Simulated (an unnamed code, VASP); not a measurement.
This is a calculation of Cu3Au (Auricupride) for VASP 6.6.1.

File INCAR:

```
PREC = Accurate ; ENCUT = 600
EDIFF = 1E-6 ; ISMEAR = -1
SIGMA = 0.05 ; LREAL = F
LASPH = T ; NELM = 80
ALGO = Normal ; ISIF = 3
LWAVE = F ; LCHARG = F
GGA = RP ; IVDW = 12
IBRION = 2 ; NSW = 40
EDIFFG = -0.005
```

File KPOINTS:

```
regular mesh
0
Gamma
  7 7 7
```

POSCAR

```
Cu3Au
1.0
    3.7400000000      0.0000000000      0.0000000000
    0.0000000000      3.7400000000      0.0000000000
    0.0000000000      0.0000000000      3.7400000000
Au Cu
1 3
Direct
    0.0000000000      0.0000000000      0.0000000000
    0.5000000000      0.5000000000      0.0000000000
    0.5000000000      0.0000000000      0.5000000000
    0.0000000000      0.5000000000      0.5000000000
```

Potentials or basis: VASP PAW PBE potentials, release 64 (Au, Cu).

The run is started by

```sh
$ cat potpaw_PBE.64/Au/POTCAR potpaw_PBE.64/Cu/POTCAR > POTCAR
$ mpirun -np 1 vasp_std > vasp.out
```

Task: Set up the same calculation for the unnamed code. Potentials there: unnamed-code PAW.

Result: As run (the cutoff follows the program's own potentials):

Contents of input.yaml:

```yaml
crystal:
  lattice:
    - [3.74, 0.0, 0.0]
    - [0.0, 3.74, 0.0]
    - [0.0, 0.0, 3.74]
  atoms:
    - { symbol: Au, position: [0.0, 0.0, 0.0] }
    - { symbol: Cu, position: [0.5, 0.5, 0.0] }
    - { symbol: Cu, position: [0.5, 0.0, 0.5] }
    - { symbol: Cu, position: [0.0, 0.5, 0.5] }
hamiltonian:
  xc: rpbe
  pseudopotentials: { kind: paw }
  dispersion: d3bj
kpoints:
  mp_grid: { grid: [7, 7, 7] }
scf:
  occupations: { method: fermi_dirac, width: 0.05 }
output:
  forces: true
  stress: true
  eigenvalues: true
relax:
  f_tol: 0.01
  max_steps: 40
  cell: { stress_tol: 0.05 }
```

Potentials or basis: unnamed-code PAW.

The run is started by

```console
$ dft run input.yaml --threads 2 --pin off --max-ram 5632MiB --backend cpu --events-out ev --progress --plain --runs-dir out
```

Both were run:

|  | VASP | unnamed code | unnamed code less VASP |
| --- | --- | --- | --- |
| gap on the k mesh at the Fermi level, each at its own relaxed structure (eV) | none | none | - |
| relaxed volume (Å³/atom) | 11.18 | 11.16 | -0.013 |
| relaxed cell length with the largest relative difference (Å) | 3.549 | 3.548 | -0.0013 |
| energy change over the relaxation (meV/atom) | -201 | -204 | -3.6 |

A gap of «none» marks a metal or a gap that the smearing closes. The two sets of potentials don't hold the same shells in valence.

Caveats: the volume moved by -15 % from the deposited cell, more than functionals usually miss; pairwise dispersion overbinds metals, which lowers pressure and volume; the PAW data sets were made with another functional, which shifts forces and pressure a little (VASP); the plane-wave basis is chosen anew once the cell has moved, so the energies of steps on either side of that aren't comparable (unnamed code); the PAW data sets come from PBE, with cores solved anew for the run's functional, which leaves a small shift of forces and pressure (unnamed code). Spin-orbit coupling is left out, which matters for the levels of Au.

How long it took:

|  | VASP | unnamed code |
| --- | --- | --- |
| wall time | not given | 12 s |
| run on | 1 core | 2 threads |
| processor | Intel Xeon Platinum 8375C (Ice Lake) | Arm Neoverse V1 |
| launch command | `mpirun -np 1 vasp_std > vasp.out` | `dft run input.yaml --threads 2 --pin off --max-ram 5632MiB --backend cpu --events-out ev --progress --plain --runs-dir out` |

Each time is that of a single run on a host shared with other jobs, which can slow it. The unnamed code's time covers its whole relaxation, of 7 steps. The unnamed code was a development build.
